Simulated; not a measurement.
# Cd2SeS: an internal coordinate against the cell

Aim: map the energy of Cd₂SeS (P3m1, No. 156; 4 atoms in the cell) over two coordinates, and find its wells, ridges and stiffness.

Program: an electronic-structure code. Level of theory: DFT PBE, scalar-relativistic, plane waves, PAW. These are calculated values, not measurements.

1 further run of the same task is left out (set aside as unsound or not needed).

### 1 Starting point

It takes space group P3m1 (No. 156, trigonal). The conventional cell has a = 4.287 Å, b = 4.287 Å, c = 6.999 Å, α = 90.00°, β = 90.00°, γ = 120.00°. Around Cd (site symmetry 3m) lie 1 S at 2.57 Å and 3 Se at 2.65 Å. Around Cd (site symmetry 3m) lie 3 S at 2.60 Å and 1 Se at 2.69 Å. Se (site symmetry 3m) is surrounded by 4 Cd at 2.65 to 2.69 Å. Around S (site symmetry 3m) lie 4 Cd at 2.57 to 2.60 Å.

As a file:

```cif
data_structure
_symmetry_space_group_name_H-M 'P 1'
_symmetry_Int_Tables_number 1
_cell_length_a 4.2868
_cell_length_b 4.2868
_cell_length_c 6.9985
_cell_angle_alpha 90.000
_cell_angle_beta 90.000
_cell_angle_gamma 120.000
_cell_volume 111.38
loop_
_atom_site_label
_atom_site_type_symbol
_atom_site_fract_x
_atom_site_fract_y
_atom_site_fract_z
_atom_site_occupancy
Cd1 Cd 0.00000 0.00000 0.48915 1
Cd2 Cd 0.33333 0.66667 0.01046 1
Se1 Se 0.33333 0.66667 0.62637 1
S1 S 0.00000 0.00000 0.12202 1
```

It goes back to an entry of the Materials Project, which need not be the stable form.

This cell was relaxed beforehand with the same method: volume 27.85 Å³/atom, gap on the mesh 0.68 eV.

### 2 Plan of the scan

Atoms count from 1 in the order of the input.

The energy is mapped over a free internal coordinate and the cell.

The axes are (1) shift of Cd2 along [0 0 1], its symmetry partners moved as symmetry demands (measured in the relaxed cell): 5 values from −0.308 Å; (2) volume per atom at fixed shape: 5 values from 25.62 to 30.07 Å³.

Nothing else is relaxed (all other coordinates fixed). Energies count from the relaxed crystal. Points are written as (first, second).

### 3 Point (0.308 Å, 27.85 Å³)

Input file input.yaml:

```yaml
crystal:
  lattice:
    - [4.2868478869, 0.0, 0.0]
    - [-2.1434239435, 3.7125191723, 0.0]
    - [0.0, 0.0, 6.998511746]
  atoms:
    - { symbol: Cd, position: [0.0, 0.0, 0.4891501312] }
    - { symbol: Cd, position: [0.3333333333, 0.6666666667, 0.0544731143] }
    - { symbol: Se, position: [0.3333333333, 0.6666666667, 0.6263678731] }
    - { symbol: S, position: [0.0, 0.0, 0.122017238] }
basis:
  ecutwfc: 420
kpoints:
  mp_grid: { grid: [9, 9, 4] }
hamiltonian:
  xc: pbe
  pseudopotentials: { kind: paw }
scf:
  occupations: { method: gaussian, width: 0.05 }
output:
  forces: true
  stress: true
  eigenvalues: true
```

The run is started by

```bash
$ dft run input.yaml --threads 1 --pin off --max-ram 2048MiB --backend cpu --events-out ev --progress --plain --runs-dir out
```

Further runs follow: the other points that were computed.

Q: Predict the outcome of this session. Wanted: lowest point; highest computed point; pressure; band gap on the k-mesh.

As calculated:

| quantity | value |
| --- | --- |
| lowest point | (0.000 Å, 27.85 Å³), 0 meV/atom |
| highest computed point | (−0.308 Å, 25.62 Å³), 141 meV/atom above the lowest |
| pressure (GPa) | −3.1 at (0.000 Å, 30.07 Å³) to 6.6 at (−0.308 Å, 25.62 Å³); 0.0 at the lowest point |
| band gap on the k-mesh (eV) | 0.14 at (0.308 Å, 30.07 Å³) to 0.97 at (−0.308 Å, 25.62 Å³); 0.68 at the lowest point |
| time for all points | 13 min on 1 thread, shared host |

What this shows: The lowest computed point is at (0.000 Å, 27.85 Å³), which is the relaxed crystal itself. No other kind of well shows on this grid. The highest computed point, (−0.308 Å, 25.62 Å³), lies 141 meV/atom above the lowest. Round the minimum the two coordinates are nearly uncoupled. With the other coordinates free, the energies away from the reference would be the same or lower.

The gaps are Kohn-Sham values of a semilocal functional, not quasiparticle or optical gaps. Such gaps usually fall short of the measured ones.

Hardware for the timed run behind this: one thread of Arm Neoverse N1. The machine was shared with other jobs. The program was a development build.
